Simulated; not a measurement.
**LiNbO2, one structure, two calculations**

Cell: a measured structure from the Crystallography Open Database (COD), ions relaxed with PBE at fixed cell.

Space group P6_3/mmc (No. 194); a = 2.9210, c = 10.4590 Å, γ = 120.00°.

| site | Wyckoff | site symmetry | x | y | z |
| --- | --- | --- | --- | --- | --- |
| Li | 2a | -3m. | 0.0000 | 0.0000 | 0.0000 |
| Nb | 2d | -6m2 | 0.3333 | 0.6667 | 0.7500 |
| O | 4f | 3m. | 0.3333 | 0.6667 | 0.1233 |

One atom of each set is listed.

First run. Level of theory: DFT, PBE, plane waves and PAW, scalar-relativistic, collinear spin, 420 eV cutoff, Γ-centred 12×12×3 k-points, Fermi–Dirac smearing 0.02 eV. Start moments as typed (μB): 2 on each Nb, none on the rest.

```json
{"site": "Li", "V_zz (10²¹ V/m²)": "0.024", "η": "0.00"}
{"site": "Nb", "V_zz (10²¹ V/m²)": "4.26", "η": "0.00"}
{"site": "O", "V_zz (10²¹ V/m²)": "-1.80", "η": "0.00"}
```

Second run. The same atoms and settings, except that the functional is r2SCAN and the cutoff is 500 eV.

Question: What does the second run give?

Answer: 

| site | V_zz | η | change of V_zz |
| --- | --- | --- | --- |
| Li | 0.038 | 0.00 | +0.01 |
| Nb | 3.42 | 0.00 | -0.84 |
| O | -1.86 | 0.00 | -0.06 |

The largest change of V_zz is on Nb, from 4.26 to 3.42. In per cent, |V_zz| changes by -20 on Nb, +3 on O (all sites that start above 0.5).

Without spin–orbit coupling (the program notes it for Nb) the gradients can shift by some per cent, and by up to a factor of two, as the program warns. The start moments die out, and the run ends without spin.
For the second run: The program didn't check the stability of this electronic state in full, so a lower one may lie near.

Of two timed runs behind this (inputs of 8 atoms), the shorter took 24 s of wall time and the longer 34 s, on one thread of Intel Xeon Platinum 8488C (Sapphire Rapids). Launch command: `dft run input.yaml --threads 1 --pin off --max-ram 3072MiB --backend cpu --events-out ev --progress --plain --runs-dir out`. The hosts were shared, so the times are rough. The program was a development build.
